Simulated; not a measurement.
Sensitivity of the gradients in As₂O₃ to the input

This input was run with an electronic-structure code:

```yaml
crystal:
  lattice:
    - [0.0, 5.53855, 5.53855]
    - [5.53855, 0.0, 5.53855]
    - [5.53855, 5.53855, 0.0]
  atoms:
    - { symbol: As, position: [0.39654, 0.39654, 0.39654] }
    - { symbol: As, position: [0.43962, 0.85346, 0.85346] }
    - { symbol: As, position: [0.39654, 0.39654, 0.81038] }
    - { symbol: As, position: [0.85346, 0.43962, 0.85346] }
    - { symbol: As, position: [0.81038, 0.39654, 0.39654] }
    - { symbol: As, position: [0.85346, 0.85346, 0.85346] }
    - { symbol: As, position: [0.39654, 0.81038, 0.39654] }
    - { symbol: As, position: [0.85346, 0.85346, 0.43962] }
    - { symbol: O, position: [0.92395, 0.57605, 0.57605] }
    - { symbol: O, position: [0.32605, 0.67395, 0.32605] }
    - { symbol: O, position: [0.57605, 0.92395, 0.92395] }
    - { symbol: O, position: [0.67395, 0.32605, 0.67395] }
    - { symbol: O, position: [0.57605, 0.92395, 0.57605] }
    - { symbol: O, position: [0.32605, 0.32605, 0.67395] }
    - { symbol: O, position: [0.92395, 0.57605, 0.92395] }
    - { symbol: O, position: [0.67395, 0.67395, 0.32605] }
    - { symbol: O, position: [0.32605, 0.67395, 0.67395] }
    - { symbol: O, position: [0.57605, 0.57605, 0.92395] }
    - { symbol: O, position: [0.67395, 0.32605, 0.32605] }
    - { symbol: O, position: [0.92395, 0.92395, 0.57605] }
kpoints:
  mp_grid: { grid: [3, 3, 3] }
scf:
  occupations: { method: fermi_dirac, width: 0.02 }
  mixing: { algorithm: anderson, beta: 0.05 }
hamiltonian:
  xc: pbe
  pseudopotentials: { kind: paw }
  dispersion: d4
output:
  forces: true
  stress: true
  populations: true
  efg:
    quadrupole_moments_barn: { As: 0.311, O: -0.02558 }
    contact_densities: true
```

```sh
dft run input.yaml --threads 1 --pin off --max-ram 2560MiB --backend cpu --events-out ev --progress --plain --runs-dir out
```

It converged. Of its output the block on the nuclei alone is shown, without the SCF iterations, energies, forces and stress (one atom of each set):

```
--- PAW observables at the nuclei: V_zz in 10²¹ V/m², potentials from the cell's mean, atoms counted from 1 ---
  atom   1  As V_zz =   -27.389655   η = 0.0000   by run symmetry: allowed   C_q = -205.9687 MHz
            electrostatic potential = -4509.860165 V   contact ρ = 235527.019309 e/Å³
  atom   9  O  V_zz =   +11.952328   η = 0.6841   by run symmetry: allowed   C_q = -7.3928 MHz
            electrostatic potential = -619.864196 V   contact ρ = 2158.123643 e/Å³
```

**Question.** Can these gradients be trusted, and how do they compare with a run on standard settings?

**Answer.** They agree with the standard run. Against the standard input the change is `hamiltonian.dispersion`: not typed → d4; `scf.mixing.algorithm`: not typed → anderson; `scf.mixing.beta`: not typed → 0.05. A site carries the number of its first atom; V_zz in 10²¹ V/m².

```csv
site,V_zz standard,η standard,V_zz here,η here
As,-27.4,0.00,-27.4,0.00
O,11.95,0.68,11.95,0.68
```

All printed values agree. The dispersion term depends on the positions alone and leaves the density as it is. Mixing, solver and start steer the path to self-consistency, not the state that is reached here. SCF iterations: 7 and 13.

On the reference run: The calculated pressure of 5 GPa (PBE) comes largely from the unrelaxed atoms: it is 1.5 GPa once they are relaxed in the same cell. The largest force is 0.7 eV/Å, so the atoms aren't at the calculated equilibrium and relaxing them would move these values.

Run times: 3 timed runs behind this (inputs of 20 atoms) needed 14 to 36 s of wall time each, on one thread of Intel Xeon 6975P-C (Granite Rapids). The hosts were shared, and the program was a development build.
